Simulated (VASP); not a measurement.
Wanted: the native input for a VASP 6.6.1 run.

* Task: single point
* Functional: PBE
* Potentials or basis: VASP PAW PBE potentials, release 64 (Zr_sv, O)
* Cutoff: 520 eV
* k mesh: 9 × 9 × 6
* Occupations: gaussian, width 0.02 eV
* Spin: no spin polarisation
* Dipole correction: no
* Further INCAR settings: ALGO = Normal; EDIFF = 1e-06; NBANDS = 19

The structure of ZrO2 lies in POSCAR:

```
ZrO2
1.0
    3.1346444034      0.0000000000      0.0000000000
   -1.5673222017      2.7146816851      0.0000000000
    0.0000000000      0.0000000000      5.1105129193
Zr O
1 2
Direct
    0.0000000000      0.0000000000      0.0000000000
    0.3333333333      0.6666666667      0.2500000000
    0.6666666667      0.3333333333      0.7500000000
```

Measurements of this composition are mostly on another form, of space group No. 14.

The cell isn't the ideal one: Se replaced by O, lengths x 0.844, strained and moved within the space group.

These files were run (other wordings do the same):

INCAR

```
SYSTEM = ZrO2
PREC = Accurate
ENCUT = 520
EDIFF = 1E-6
ISMEAR = 0
SIGMA = 0.02
LREAL = .False.
LASPH = .True.
NELM = 100
ALGO = Normal
ISIF = 2
LWAVE = .False.
LCHARG = .False.
GGA = PE
NBANDS = 19
```

KPOINTS

```
Automatic mesh
0
Gamma
  9 9 6
  0 0 0
```

Potentials or basis: VASP PAW PBE potentials, release 64 (Zr_sv, O).

Run with:

```sh
$ cat potpaw_PBE.64/Zr_sv/POTCAR potpaw_PBE.64/O/POTCAR > POTCAR
$ mpirun -np 1 vasp_std > vasp.out
```

Results of the run:

```yaml
Pressure: -9.3 GPa
Largest_force: 3.887 eV/Å
Band_gap_on_the_k_mesh: 2.61 eV, indirect (least direct gap 2.94 eV)
```

Caveat: an odd mesh through Γ misses points on the zone boundary, where band edges often lie; forces of over 1 eV/Å show positions far from the minimum, so gaps and moduli don't describe the material at rest.

Run time: 62 s on 1 thread of Intel(R) Xeon(R) Platinum 8488C (Sapphire Rapids) (shared host), peak memory 0.18 GiB.
